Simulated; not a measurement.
Scaling over threads: PBEsol, a 2×2×2 supercell of CdPdF6 (R-3), atoms displaced at random by about 0.04 Å along each cell vector

The runs below are of the program on an Arm Neoverse N1 node (56 of its 64 cores, memory capped at 64 GiB), one at a time and with no other job on the machine; times are wall-clock times from launch to exit. Times and memory are rounded to two significant figures, and ratios are formed from the unrounded values. A row is a single run, so small differences between rows aren't established. Precision is the program's default, which can work at lower precision in parts of a run.

Commands are shown without the flags for output files and display.

The PAW files were made with PBE. For this functional the program regenerates the frozen cores at set-up.

```
atoms                                                              : 64
valence electrons                                                  : 640
cell volume                                                        : 856.6 Å³
cutoff (chosen by the program)                                     : 420 eV
k mesh                                                             : 3×3×3
k points solved                                                    : 14
symmetry operations used (translations within a supercell counted) : 1
plane waves at Γ                                                   : 16773
dense FFT grid                                                     : 80×80×80
bands at the start                                                 : 384
spin                                                               : none
first density                                                      : atoms corrected by the program's trained network
```

Input:

```yaml
crystal:
  lattice:
    - [5.056800, 2.919544, 9.670194]
    - [-5.056800, 2.919544, 9.670194]
    - [0.000000, -5.839088, 9.670194]
  atoms:
    - { symbol: Cd, position: [0.249387, 0.254419, 0.248107] }
    - { symbol: Pd, position: [-0.001727, -0.000386, 0.002091] }
    - { symbol: F, position: [0.193379, 0.034987, 0.393090] }
    # ... 60 more atoms, left out here ...
    - { symbol: F, position: [0.893833, 0.697999, 0.521566] }
kpoints:
  mp_grid: { grid: [3, 3, 3] }
hamiltonian:
  xc: pbesol
scf:
  occupations: { method: fixed }
output: { forces: true, stress: true, eigenvalues: true }
```

The log of this input tells: bands 384→371. «bands a→b»: once the levels showed a gap the program dropped high empty bands and went on with b of the a at the start.

Commands:

```bash
taskset -c 8-63 dft run input.yaml --threads 8 --backend cpu --max-ram 64GiB
taskset -c 8-63 dft run input.yaml --threads 16 --backend cpu --max-ram 64GiB
taskset -c 8-63 dft run input.yaml --threads 42 --backend cpu --max-ram 64GiB
taskset -c 8-63 dft run input.yaml --backend cpu --max-ram 64GiB
```

| threads | wall time | speed-up | efficiency | SCF clock | outside it | CPU time | SCF iterations | peak memory (GiB) | workers pinned | remarks |
| --- | --- | --- | --- | --- | --- | --- | --- | --- | --- | --- |
| 8 | 3.9 min | 1.0 | 100 % | 3.9 min | 0.99 s | 31 min | 11 | 12 | no | workers unbound |
| 16 | 2.0 min | 1.9 | 97 % | 2.0 min | 0.84 s | 32 min | 11 | 18 | no | workers unbound |
| 56 | 44 s | 5.3 | 76 % | 43 s | 0.80 s | 37 min | 11 | 12 | yes |  |

The SCF clock is the program's own. It runs from the start of the first SCF loop to the final result and holds forces, stress, later SCFs and response steps. Outside it lie start-up, exit and the set-up ahead of the first loop, which depends on the cell and the method.

«workers unbound»: the program didn't bind its workers to cores in this run.

Speed-up and efficiency count from the run on 8 threads. What limits the scaling wasn't traced.

The workers were bound to cores in some of these runs and not in others, so the runs aren't quite one series.

Question: What is the wall time on 42 threads?

Answer: It took 54 s, a speed-up of 4.3 and an efficiency of 82 %, with 35 min of CPU time. Its workers were bound to cores, unlike those of the run on 8 threads.
